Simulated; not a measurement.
YCu5: computed DOS

```cif
data_structure
_symmetry_space_group_name_H-M 'P 1'
_symmetry_Int_Tables_number 1
_cell_length_a 5.0050
_cell_length_b 5.0050
_cell_length_c 4.0970
_cell_angle_alpha 90.000
_cell_angle_beta 90.000
_cell_angle_gamma 120.000
_cell_volume 88.88
loop_
_atom_site_label
_atom_site_type_symbol
_atom_site_fract_x
_atom_site_fract_y
_atom_site_fract_z
_atom_site_occupancy
Y1 Y 0.00000 0.00000 0.00000 1
Cu1 Cu 0.50000 0.00000 0.50000 1
Cu2 Cu 0.50000 0.50000 0.50000 1
Cu3 Cu 0.00000 0.50000 0.50000 1
Cu4 Cu 0.33333 0.66667 0.00000 1
Cu5 Cu 0.66667 0.33333 0.00000 1
```

The runs use the primitive cell with vectors (5.005, 0.000, 0.000), (-2.503, 4.334, 0.000), (0.000, 0.000, 4.097) Å, to which the k mesh refers.

The cell is COD entry 2106139, as deposited and not checked against the literature; nothing was relaxed.

Level of theory: DFT, PBE, all-electron LAPW, scalar-relativistic.

Numerical set-up: a Γ-centred 8×8×8 k mesh, Fermi–Dirac smearing of 0.05 eV, basis error target 1 meV/atom, no spin polarisation.

Task: Which of the resolved shells contributes most within 0.3 eV of the Fermi level?

Result: Y 4d, with 34 % of all states there; Cu 3d follows with 24 %.

Task: Where is the centre of the filled Cu 3d states between -14 eV and the top of the filled states?

Result: -3.03 eV from the Fermi level.

Task: Tabulate the density of states.

Result: States per eV and cell, averaged over 0.4 eV, from -8.6 to 6.0 eV, with energies (bin centres) from the Fermi level; empty bins are left out. The partial columns, the largest 5 alone, are projections on Löwdin-orthogonalised atomic shells (those that the program's projection atoms carry: the occupied ones and, for some elements, an empty d or f shell; other empty shells have no column), summed over atoms of an element. Weights on diffuse s and p shells depend on that basis and aren't pure angular character.
```tsv
E (eV)	total	Cu 3d	Y 4d	Cu 4s	Y 5s	Cu 3s
-8.5	0.04	0.00	0.00	0.03	0.01	0.00
-8.1	0.31	0.01	0.00	0.23	0.05	0.01
-7.7	0.51	0.02	0.01	0.39	0.07	0.01
-7.3	0.71	0.04	0.02	0.55	0.07	0.01
-6.9	1.10	0.09	0.04	0.86	0.07	0.01
-6.5	1.05	0.12	0.06	0.79	0.04	0.01
-6.1	1.14	0.17	0.12	0.78	0.04	0.01
-5.7	1.55	0.31	0.21	0.92	0.07	0.01
-5.3	1.91	0.66	0.24	0.88	0.09	0.01
-4.9	2.96	1.88	0.23	0.74	0.09	0.00
-4.5	6.96	5.35	0.34	1.04	0.17	0.00
-4.1	12.82	11.13	0.41	0.74	0.45	0.00
-3.7	20.59	19.47	0.46	0.44	0.06	0.00
-3.3	19.99	18.67	0.39	0.60	0.07	0.00
-2.9	14.53	13.36	0.41	0.48	0.04	0.00
-2.5	27.07	26.11	0.41	0.40	0.03	0.00
-2.1	15.00	14.22	0.21	0.43	0.02	0.00
-1.7	7.28	6.60	0.14	0.39	0.06	0.00
-1.3	2.49	1.35	0.23	0.54	0.22	0.00
-0.9	2.01	0.80	0.36	0.44	0.24	0.00
-0.5	2.44	0.72	0.65	0.57	0.19	0.00
-0.1	3.00	0.78	0.91	0.69	0.11	0.00
0.3	3.99	0.74	1.71	0.63	0.11	0.00
0.7	3.03	0.40	1.47	0.27	0.10	0.00
1.1	2.17	0.24	0.99	0.20	0.07	0.00
1.5	2.79	0.27	1.32	0.23	0.15	0.00
1.9	2.63	0.22	1.57	0.13	0.09	0.00
2.3	1.77	0.13	1.14	0.08	0.03	0.00
2.7	2.58	0.18	1.79	0.15	0.10	0.00
3.1	1.85	0.10	1.24	0.16	0.05	0.00
3.5	2.57	0.11	1.56	0.26	0.12	0.01
3.9	2.99	0.10	1.55	0.42	0.22	0.01
4.3	2.34	0.06	1.05	0.40	0.18	0.01
4.7	1.62	0.04	0.52	0.38	0.07	0.01
5.1	1.51	0.04	0.29	0.62	0.04	0.01
5.5	2.64	0.07	0.38	1.20	0.03	0.02
5.9	1.59	0.04	0.17	0.69	0.04	0.01
```

Time and hardware: the run behind this (6 atoms in its input) took 2.2 min (wall time) on 2 threads (processor not recorded). The program was a development build.
